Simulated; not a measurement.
# CoPd (R-3m): a series of runs, part 2 of 2

### Step 4. Relaxation of cell and atoms, PBEsol+D3(BJ)-ATM, collinear spin, ferromagnetic start

Input file input.yaml:

```yaml
crystal:
  lattice:
    - [1.3459330638, 0.7770748167, 4.2939193827]
    - [-1.3459330638, 0.7770748167, 4.2939193827]
    - [0.0, -1.5541496334, 4.2939193827]
  atoms:
    - { symbol: Pd, position: [0.5, 0.5, 0.5] }
    - { symbol: Co, position: [0.0, 0.0, 0.0], spin: 2.0 }
hamiltonian:
  xc: pbesol
  pseudopotentials: { kind: paw }
  dispersion: d3bjatm
magnetization:
  spin_polarized: true
kpoints:
  mp_grid: { grid: [11, 11, 11] }
scf:
  occupations: { method: fermi_dirac, width: 0.05 }
output:
  forces: true
  stress: true
  eigenvalues: true
  write_density: true
  write_potential: true
  elf: true
  volumetric_format: npy
relax:
  f_tol: 0.01
  max_steps: 40
  cell: { stress_tol: 0.05 }
```

Potentials or basis: built-in PAW.

Launch:

```sh
dft run input.yaml --threads 2 --pin off --max-ram 5632MiB --backend cpu --events-out ev --progress --plain --runs-dir out
```

The program printed:

```text
Warning: RAYON_NUM_THREADS=2 ignored (pool sized by the plan → 2); use --threads N
basis.fft_grid_basis auto: the FFT boxes are laid along the combinations [[1, -1, 0], [0, 1, 0], [0, -1, 1]] of the cell's own vectors, 2.692, 4.567 and 2.692 Å long. The dense box has 18×32×18 points. Along the cell's own vectors, as sized, it would have 32×32×32, 3.16 times as many. Of the 12 symmetry operations that the crystal satisfies within crystal.symmetry.tolerance (time reversal apart; of a slab, those that keep its plane) the dense box along the cell's own vectors carries 12, and the one as laid loses 8 of those. basis.fft_grid_basis: typed keeps the cell's own vectors: state it where this run's energies or levels are differenced outside the engine with another run's, or held beside a run that keeps those vectors. Those combinations have planes normal to reciprocal vector 3, as the cell's own vectors have. Each planar average written beside output.write_density, output.write_potential has a row for each plane of the box: 18. The volumetric files lie along those combinations, not along the cell's own vectors: a cube or XSF file states them, and fields.json those of NumPy files.
Engine: dft, aarch64-unknown-linux-gnu
Pseudopotentials: kind: paw
Pseudopotential: Pd, paw, valence charge 18, recommended cutoff 420 eV (normal), Pd.paw
Pseudopotential: Co, paw, valence charge 17, recommended cutoff 420 eV (normal), Co.paw
Functional definition: PBEsol
  exchange = pbesol_x
  correlation = pbesol_c
Crystal: 2 atoms, lattice volume = 26.946 Å³
Basis set: ecut = 420 eV, 537 PW (Γ), FFT grids on a1−a2, a2, −a2+a3, exchange–correlation on 36×64×36 points (8 copies of the dense FFT grid, shifted against one another)
Bands: 23, of which v1, the nominal top of the filled ones, is band 18 counted from 1 (17 counted from 0)
Symmetry: 12 space group operations
Space group: R-3m (ITA 166), of the structure as read, at distance tolerance 3.0e-5 Å
[... 134 lines left out ...]
--- Stress (GPa, compression-positive) ---
       -0.009804       0.000000      -0.000000
        0.000000      -0.009804       0.000000
       -0.000000       0.000000      -0.040442
  P = ⅓ Tr σ = -0.0200 GPa (-0.200 kbar)
--- Band table (eV; the first three rows and the last of 292) ---
  k-point 0 ↑: bands = ["-75.7592", "-64.7600", "-39.2465", "-39.0367", "-39.0367", "-30.5570", "-30.1998", "-30.1998", "11.5406", "14.0240", "16.4209", "16.4209", "17.1630", "17.1630", "17.1715", "18.3693", "18.3693", "19.4050", "19.4050", "20.2628", "26.9612", "37.2551", "39.4654"]
  k-point 1 ↑: bands = ["-75.7578", "-64.7545", "-39.2449", "-39.0478", "-39.0395", "-30.5517", "-30.2425", "-30.2101", "11.8295", "14.2336", "16.2790", "16.6060", "16.9978", "17.2355", "17.2420", "18.2721", "18.4043", "18.4191", "19.3373", "21.5292", "27.0450", "37.3489", "39.0123"]
  k-point 2 ↑: bands = ["-75.7539", "-64.7396", "-39.2404", "-39.0774", "-39.0468", "-30.5376", "-30.3561", "-30.2374", "12.6334", "14.7390", "16.0080", "16.4838", "17.0651", "17.3633", "17.4662", "17.5857", "18.1157", "18.5355", "19.1598", "23.1900", "27.4176", "35.0467", "38.2438"]
  k-point 145 ↓: bands = ["-73.4839", "-64.4710", "-36.9843", "-36.8404", "-36.8310", "-30.2350", "-29.9723", "-29.9398", "13.6708", "14.0985", "16.3896", "16.6823", "17.0924", "18.0889", "18.6681", "19.3646", "19.4399", "19.5763", "20.4437", "20.5814", "34.2876", "36.3675", "37.9840"]
--- Relaxed structure (4 steps of the walk, 4 accepted, 1 SCFs on fresh bases) ---
  F+E_penalty+E_count = -12000.30197205 eV   max|allowed force component| = 1.683e-29 eV/Å   (the final SCF, on the basis selected at the relaxed cell)
  cell:  # Å, volume = 25.0146 Å³
    - [1.3104986305263417, 0.7566167371070189, 4.204652841976083]
    - [-1.3104986305263417, 0.7566167371070189, 4.204652841976083]
    - [-1.9967920264821508e-34, -1.5132334742140388, 4.204652841976083]
  atoms:
    - { symbol: Pd, position: [0.4999999999999999, 0.4999999999999999, 0.4999999999999999] }
    - { symbol: Co, position: [-7.662301101686513e-35, -7.662301101686513e-35, -7.662301101686508e-35] }
```

rho_z.tsv:

```text
# z_ang	rho[e/angstrom^3]	rho_spin[e/angstrom^3]
# format = dft-planar-average/11
# lattice	1.310498631	0.756616737	4.204652842
# lattice	-1.310498631	0.756616737	4.204652842
# lattice	-0.000000000	-1.513233474	4.204652842
# sites	2
# site	46	-0.000000000	-0.000000000	6.306979263
# site	27	0.000000000	0.000000000	-0.000000000
0.000000	2.181369e0	2.563376e-1
0.248259	1.964615e0	2.239158e-1
0.496519	1.494735e0	1.538929e-1
0.744778	1.096680e0	9.160297e-2
0.993037	9.412104e-1	5.442686e-2
1.241296	1.011543e0	3.602753e-2
[... 10 lines left out ...]
3.972148	1.494735e0	1.538929e-1
4.220407	1.964615e0	2.239158e-1
```

v_z.tsv:

```text
# z_ang	v_es[eV]	v_tot_up[eV]	v_tot_dn[eV]
# format = dft-planar-average/11
# xc	pbesol
# density_cutoff_ev	1680
# datasets	Pd=:simpson_from_first_knot:soft:shift=-946360	Co=:simpson_from_first_knot:soft:shift=-648408
# lattice	1.310498631	0.756616737	4.204652842
# lattice	-1.310498631	0.756616737	4.204652842
# lattice	-0.000000000	-1.513233474	4.204652842
# sites	2
# site	46	-0.000000000	-0.000000000	6.306979263
# site	27	0.000000000	0.000000000	-0.000000000
0.000000	1.007762e1	-3.420482e0	-3.293101e0
0.248259	1.015456e1	-3.320097e0	-3.185349e0
0.496519	1.023407e1	-3.188704e0	-3.035330e0
0.744778	1.021216e1	-3.170986e0	-3.001109e0
0.993037	1.019587e1	-3.180175e0	-3.013405e0
1.241296	1.020919e1	-3.183990e0	-3.056136e0
[... 10 lines left out ...]
3.972148	1.023407e1	-3.188704e0	-3.035330e0
4.220407	1.015456e1	-3.320097e0	-3.185349e0
```

Run time: 46 s. Hardware: 2 threads of Arm Neoverse V2, shared host; peak memory 0.44 GiB.

Results:

| Property | Result |
| --- | --- |
| Free energy | -12000.3020 eV |
| Relaxed volume | 12.51 Å³/atom |
| Relaxed cell | a = 4.469 Å, b = 4.469 Å, c = 4.469 Å, α = 34.11°, β = 34.11°, γ = 34.11° |
| Space group after relaxing (to 0.05 Å) | R-3m (No. 166) |
| Energy gained by relaxing | 46.5 meV/atom |
| Ionic steps | 5 |
| Pressure after relaxing | 0.0 GPa |
| Band gap on the k mesh | none (metal or under the smearing width) |
| Net moment | 2.16 μB per cell |
| Absolute moment | 2.35 μB per cell |
| Site moments | Pd +0.33; Co +1.92 μB |

The path:
```csv
step,energy change (eV),largest force (eV/Å),volume (Å³)
1,0.0000,0.0000,26.95
2,-0.0899,0.0000,24.64
3,-0.0940,0.0000,25.07
4,-0.0942,0.0000,25.01
5,-0.0929,0.0000,25.01
```

Final structure:
```xyz
2
Lattice="1.3105 0.7566 4.2047 -1.3105 0.7566 4.2047 0.0000 -1.5132 4.2047" Properties=species:S:1:pos:R:3 pbc="T T T"
Pd    0.0000    0.0000    6.3070
Co    0.0000    0.0000    0.0000
```

Caveat: the plane-wave basis is chosen anew once the cell has moved, so the energies of steps on either side of that aren't comparable; pairwise dispersion overbinds metals, which lowers pressure and volume; the PAW data sets come from PBE, with cores solved anew for the run's functional, which leaves a small shift of forces and pressure.

### Step 5. Relaxation of cell and atoms, PBEsol+D4, collinear spin, ferromagnetic start

input.yaml, as its differences from that of step 4:

```diff
@@ -11,3 +11,3 @@
   pseudopotentials: { kind: paw }
-  dispersion: d3bjatm
+  dispersion: d4
 magnetization:
@@ -22,6 +22,2 @@
   eigenvalues: true
-  write_density: true
-  write_potential: true
-  elf: true
-  volumetric_format: npy
 relax:
```

Launch:

```sh
dft run input.yaml --threads 2 --pin off --max-ram 5632MiB --backend cpu --events-out ev --progress --plain --runs-dir out
```

Wall time 41 s (2 threads of Arm Neoverse V2, shared host); peak memory 0.43 GiB.

It converged, with:

| Quantity | Value |
| --- | --- |
| Free energy | -11999.9641 eV |
| Relaxed volume | 12.59 Å³/atom |
| Relaxed cell | a = 4.480 Å, b = 4.480 Å, c = 4.480 Å, α = 34.10°, β = 34.10°, γ = 34.10° |
| Space group after relaxing (to 0.05 Å) | R-3m (No. 166) |
| Energy gained by relaxing | 37.9 meV/atom |
| Ionic steps | 5 |
| Pressure after relaxing | 0.0 GPa |
| Band gap on the k mesh | none (metal or under the smearing width) |
| Net moment | 2.17 μB per cell |
| Absolute moment | 2.35 μB per cell |
| Site moments | Pd +0.32; Co +1.93 μB |

The path:
| step | energy change (eV) | largest force (eV/Å) | volume (Å³) |
| --- | --- | --- | --- |
| 1 | 0.0000 | 0.0000 | 26.95 |
| 2 | -0.0739 | 0.0000 | 24.86 |
| 3 | -0.0768 | 0.0000 | 25.23 |
| 4 | -0.0769 | 0.0000 | 25.19 |
| 5 | -0.0757 | 0.0000 | 25.19 |

Final structure:
```yaml
crystal:
  lattice:
    - [1.31335, 0.75826, 4.21502]
    - [-1.31335, 0.75826, 4.21502]
    - [0.00000, -1.51653, 4.21502]
  atoms:
    - { symbol: Pd, position: [0.50000, 0.50000, 0.50000] }
    - { symbol: Co, position: [0.00000, 0.00000, 0.00000] }
```

Levels at points of the mesh, in eV from the Fermi level:
Spin up:
```tsv
k point	band 15	band 16	band 17	band 18	band 19	band 20	band 21	band 22	band 23
(0.00, 0.00, 0.00)	-2.97	-1.78	-1.78	-0.75	-0.75	0.12	6.74	17.10	19.29
```
Spin down:
```tsv
k point	band 13	band 14	band 15	band 16	band 17	band 18	band 19	band 20
(0.00, 0.00, 0.00)	-1.97	-1.97	-1.58	-0.25	-0.25	0.16	0.79	0.79
```

Caveat: the plane-wave basis is chosen anew once the cell has moved, so the energies of steps on either side of that aren't comparable; pairwise dispersion overbinds metals, which lowers pressure and volume; the PAW data sets come from PBE, with cores solved anew for the run's functional, which leaves a small shift of forces and pressure.

### Step 6. Summary

```tsv
level	gap on the mesh (eV)	pressure (GPa)	moment (μB)	relaxed volume (Å³/atom)
PBEsol	none	0.0	2.17	12.77
PBEsol+D3(BJ)	none	0.0	2.16	12.40
PBEsol+D3(BJ)-ATM	none	0.0	2.16	12.51
PBEsol+D4	none	0.0	2.17	12.59
```

Alike in all rows: task relaxation of cell and atoms; potentials or basis built-in PAW; spin collinear, ferromagnetic start; cell relaxed; k mesh 11 × 11 × 11; cutoff (eV) 420; smearing fermi-dirac 0.05 eV.

Caveats: the plane-wave basis is chosen anew once the cell has moved, so the energies of steps on either side of that aren't comparable; the PAW data sets come from PBE, with cores solved anew for the run's functional, which leaves a small shift of forces and pressure; pairwise dispersion overbinds metals, which lowers pressure and volume (some runs).

Absolute energies hang on the potentials; compare differences alone.
